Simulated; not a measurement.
Runs of the program on B2W. Symmetry: P6/mmm, No. 191, hexagonal system. Conventional cell: a = 3.020 Å, b = 3.020 Å, c = 3.050 Å, α = 90.00°, β = 90.00°, γ = 120.00°. Around W (site symmetry 6/mmm) lie 12 B at 2.32 Å. B (site symmetry -6m2) is surrounded by 3 B at 1.74 Å.

```tsv
task	level	cell	smearing	gap on the mesh (eV)	pressure (GPa)	relaxed volume (Å³/atom)
relaxation of cell and atoms	PBE	relaxed	fermi-dirac 0.05 eV	none	0.0	(a)
single point	PBE	as given	gaussian 0.03 eV	none	37.5	-
relaxation of cell and atoms	BLYP+D4	relaxed	fermi-dirac 0.05 eV	none	0.0	8.70
single point	PBE	as given	gaussian 0.029 eV	none	37.5	-
single point	PBE	as given	gaussian 0.011 eV	none	37.5	-
```

Alike in all rows: potentials or basis built-in PAW; no spin polarisation; k mesh 10 × 10 × 9; cutoff (eV) 420.

Task: Estimate the missing entries.

Result: (a) 8.86.

Caveats: the pressure on the cell as given is tens of GPa (some runs); the plane-wave basis is chosen anew once the cell has moved, so the energies of steps on either side of that aren't comparable (some runs); the volume moved by +10 % from the deposited cell, more than functionals usually miss (some runs); pairwise dispersion overbinds metals, which lowers pressure and volume (some runs); the PAW data sets come from PBE, with cores solved anew for the run's functional, which leaves a small shift of forces and pressure (some runs).

A k mesh can miss the band edges, and the runs leave out spin-orbit coupling on W.

A gap of «none» marks a metal or a gap under the smearing width.

Wall-clock times with 3 atoms in the input: PBE single point (3 runs), 1.4 to 1.5 s each; PBE cell relaxation, 13 s; BLYP+D4 cell relaxation, 19 s. They ran on one thread of Intel Xeon at 2.3 GHz. Launch command: `dft run input.yaml --threads 1 --pin off --max-ram 3584MiB --backend cpu --events-out ev --progress --plain --runs-dir out`. The times give a sense of scale, and aren't a controlled comparison. The hosts were shared, and the program was a development build.
